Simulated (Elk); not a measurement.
# MgSe in Elk: convergence with rgkmax

Crystal: MgSe.

```
Se Mg
1.0
     0.00000    2.72550    2.72550
     2.72550    0.00000    2.72550
     2.72550    2.72550    0.00000
Se Mg
1 1
Direct
  0.50000 0.50000 0.50000
  0.00000 0.00000 0.00000
```

- Program: Elk 11.2.3 (patched build)
- Task: convergence study
- Functional: PBEsol
- Potentials or basis: APW+lo
- rgkmax: 4
- k mesh: 6 × 6 × 6
- Occupations: fermi-dirac, width 0.05 eV
- Spin: no spin polarisation

These are the settings of the first run; the series varies rgkmax, with any setting tied to it.

Hardware: 4 threads of Arm Neoverse V1 (shared host).

Task: The values tried are 4, 5, 6, 7, 8, 9, 10, 11, loosest first. From which on does the gap on the mesh stay within 0.01 eV of the tightest run that finished?

Result: From 6 on.

```csv
rgkmax,"energy less the tightest run, at zero smearing (meV/atom)",gap on the mesh (eV),SCF cycles,CPU time (s),peak memory (GiB)
4,1725.80,1.955,15,8.9,0.09
5,481.68,1.826,16,9.8,0.09
6,136.37,1.776,16,10,0.09
7,34.53,1.776,16,11,0.09
8,8.51,1.773,16,13,0.1
9,1.87,1.772,16,17,0.11
10,0.35,1.771,16,23,0.14
11,0.00,1.771,16,35,0.17
```

Against the tightest run, the energy stays within 1 meV/atom from 10 on. The tightest run that finished is the yardstick and may itself not be fully converged.
